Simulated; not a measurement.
## SrGaSiH: settings compared

The input file (plane waves):

```yaml
crystal:
  lattice:
    - [2.09479, 3.628282, 0.0]
    - [-2.09479, 3.628282, 0.0]
    - [0.0, 0.0, 5.004269]
  atoms:
    - { symbol: Sr, position: [0.0, 0.0, 0.0] }
    - { symbol: Ga, position: [0.6667, 0.6666, 0.5494] }
    - { symbol: H, position: [0.6667, 0.6666, 0.9031] }
    - { symbol: Si, position: [0.3333, 0.3334, 0.4444] }
  symmetry: { tolerance: 0.0003 }
kpoints:
  mp_grid: { grid: [5, 5, 4], shift: [0, 0, 0] }
magnetization:
  spin_polarized: false
scf:
  occupations: { method: fermi_dirac }
hamiltonian:
  pseudopotentials: { kind: paw }
  xc: r2scan
basis:
  ecutwfc: 500
output:
  forces: true
  stress: true
  eigenvalues: true
  write_density: true
  write_potential: true
  elf: true
  volumetric_format: npy
```

Launch command:

```bash
dft run input.yaml --threads 1 --pin off --max-ram 2560MiB --backend cpu --events-out ev --progress --plain --runs-dir out
```

Origin of the cell: a database entry, scaled a little.

The smearing width isn't typed, so it takes its default of 0.1 eV.

Output of this run (shortened):

```
SCF iter   1: F=—  HF=-8002.353695 eV  Δρ=6.26e-3  dr2=2.79e-2  dr2_τ=1.27e-2
SCF iter   2: F=—  HF=-8002.408745 eV  Δρ=2.65e-3  dr2=5.44e-3  dr2_τ=1.72e-4
SCF iter   3: F=—  HF=-8002.408030 eV  Δρ=1.80e-3  dr2=2.30e-3  dr2_τ=6.88e-5
SCF iter   4: F=—  HF=-8002.408105 eV  Δρ=6.59e-4  dr2=3.93e-4  dr2_τ=7.81e-6
SCF iter   5: F=—  HF=-8002.408102 eV  Δρ=1.41e-4  dr2=2.20e-5  dr2_τ=5.39e-7
SCF iter   6: F=—  HF=-8002.408094 eV  Δρ=2.85e-5  dr2=7.66e-7  dr2_τ=1.26e-8
SCF iter   7: F=-8002.408094 eV  HF=-8002.408094 eV  Δρ=4.43e-6  dr2=1.66e-8  dr2_τ=8.31e-10
SCF 1 converged in 7 iterations: F = -8002.408094 eV  dr2 = 1.66e-8
SCF converged after 7 iterations
Free energy (F): -8002.408094 eV
Harris-Foulkes:  -8002.408094 eV  (|F-HF|=4.37e-9)
Internal energy: -8002.407046 eV  (E = F + TS)
E sigma→0 (E₀):  -8002.407570 eV
Entropy (-TS):   -0.001048 eV (-0.262 meV/atom)
Fermi energy:    8.101028 eV
--- Per-component energies (eV) ---
  E_band       = -158.971770
  E_kinetic    = 414.626352
  E_local      = -2862.873654  (includes V_loc(G=0)·N_el)
  E_nonlocal   = 652.749131
  E_hartree    = 1194.433466
  E_xc         = -286.998853
  E_vxc        = -299.967096  (∫ρ·V_xc dr)
  E_paw        = -5238.094656  (= ΣΔE_a)
  E_vpaw       = -467.279635  (= ΣTr[D̂ρ^β])
  E_aug_tail   = -0.000463  (compensation charges beyond the density's cutoff)
  E_vtau       = 14.905464  (kinetic-family band-sum trace: ∫τ·v_τ [+ j·A + Jᵃ·Aᵃ] dr)
  E_ewald      = -1875.372830
  E_core_change = -0.875539  (= ΣΔE_core)
  E_smearing   = -0.001048  (= −TS)
  Σ components = -8002.408094   (vs F -8002.408094, Δ=0.00e0)
--- Forces (eV/Å), atoms counted from 1 ---
  atom   1  Sr     0.000000    -0.000000    -0.024197
  atom   2  Ga     0.000000     0.000000     0.088909
  atom   3  H      0.000000    -0.000000    -0.153577
  atom   4  Si     0.000000    -0.000000     0.088934
  max |Σ_I F_I| component: 6.83e-5 eV/Å
--- Stress (GPa, compression-positive) ---
       -1.080913       0.000000       0.000000
        0.000000      -1.080913       0.000000
        0.000000       0.000000      -1.116332
  P = ⅓ Tr σ = -1.0927 GPa (-10.927 kbar)
```

The same input was run again with these changes:

1. `kpoints.mp_grid.shift` [0, 0, 0] → [0.5, 0.5, 0.5]
2. `scf.occupations.method` fermi_dirac → tetrahedron; `hamiltonian.xc` r2scan → lda
3. `hamiltonian.dispersion` default → d3bjatm; `scf.eigensolver.kind` default → davidson; `basis.precision` default → f64; `scf.initial_density.chi_scale` default → 0.0
4. `scf.max_iter` default → 3

```tsv
run	end	SCF iterations	P (GPa)	max force component (eV/Å)	moment (μB)	ΔE(σ→0) (meV/atom)
base	converged	7	-1.09	0.154	–	0
1	converged	7	-1.04	0.141	–	-11.25
2	converged	7	-4.30	0.071	–	–
3	converged	9	-1.88	0.154	–	–
4	SCF not converged	3	–	–	–	–
```

Energies are compared only where functional, datasets, charge and starting cell are the same.

Run 1: the k mesh keeps only part of the crystal's symmetry.
Run 2: forces and stress under tetrahedra may miss the slope of the energy.

The base run ran for 10 s on 1 thread of Arm Neoverse V1 (shared host), peak memory 0.47 GiB, from the program's own first density.
